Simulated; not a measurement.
## Al$_{3}$Cu: why energy differences converge before total energies

Computed with DFT PBE, scalar-relativistic, plane waves, PAW.

```xyz
4
Lattice="2.7784 0.0000 0.0000 0.0000 2.7784 0.0000 0.0000 0.0000 7.5134" Properties=species:S:1:pos:R:3 pbc="T T T"
Al    0.0000    0.0000    3.7567
Al    1.3892    1.3892    1.6989
Al    1.3892    1.3892    5.8145
Cu    0.0000    0.0000    0.0000
```

```json
{"Γ-centred k-mesh": "16×16×6", "occupation rule": "Gaussian smearing, 0.1 eV", "spin treatment": "unpolarised"}
```

A second cell has all atoms moved and the lattice slightly strained:

```yaml
crystal:
  lattice:
    - [2.75565, 0.00686, 0.01214]
    - [0.00686, 2.82830, 0.00470]
    - [0.03283, 0.01272, 7.58822]
  atoms:
    - { symbol: Al, position: [0.97711, 0.97777, 0.49685] }
    - { symbol: Al, position: [0.48303, 0.48989, 0.23826] }
    - { symbol: Al, position: [0.47609, 0.53850, 0.76707] }
    - { symbol: Cu, position: [0.00950, 0.01290, 0.00658] }
```

It ran on a 10×10×4 mesh, another than the first cell's, which shifts the difference by nearly the same amount at every cutoff. Both were run at several values of the cutoff; energies per atom at zero smearing, errors against the largest value (600 eV), which isn't proved converged itself.

| cutoff | error, first cell (meV) | error, second cell (meV) |
| --- | --- | --- |
| 200 eV | 4059.34 | 4053.52 |
| 250 eV | 721.05 | 712.86 |
| 300 eV | 91.48 | 89.94 |
| 350 eV | 9.47 | 9.32 |
| 420 eV | 1.10 | 1.10 |

**Question.** At the largest value the second cell lies 9.05 meV/atom above the first. What is the error of that difference at each value, and where does each quantity come within 1 meV/atom?

**Answer.** The error of the difference is the second cell's error less the first's:
```tsv
cutoff	difference (meV)	its error (meV)
200 eV	3.24	-5.82
250 eV	0.86	-8.19
300 eV	7.51	-1.54
350 eV	8.90	-0.16
420 eV	9.05	0.00
```

No value below the largest brings the first cell's total energy within 1 meV/atom, while the difference is there from 350 eV on. Most of the error cancels, by a factor of about 88 in the median. A missing short wave mostly misdescribes the region near each nucleus, which both cells share; what doesn't cancel comes largely from the change of volume and bonding.

6 further runs of this set aren't shown.

Run times: 12 timed runs behind this (PBE single point; inputs of 4 atoms) took 4.2 to 23 s of wall time each (median 9.7 s), on one thread of Arm Neoverse V2. Launch command: `dft run input.yaml --threads 1 --pin off --max-ram 2560MiB --backend cpu --events-out ev --progress --plain --runs-dir out`. The hosts were shared with other jobs. The program was a development build.
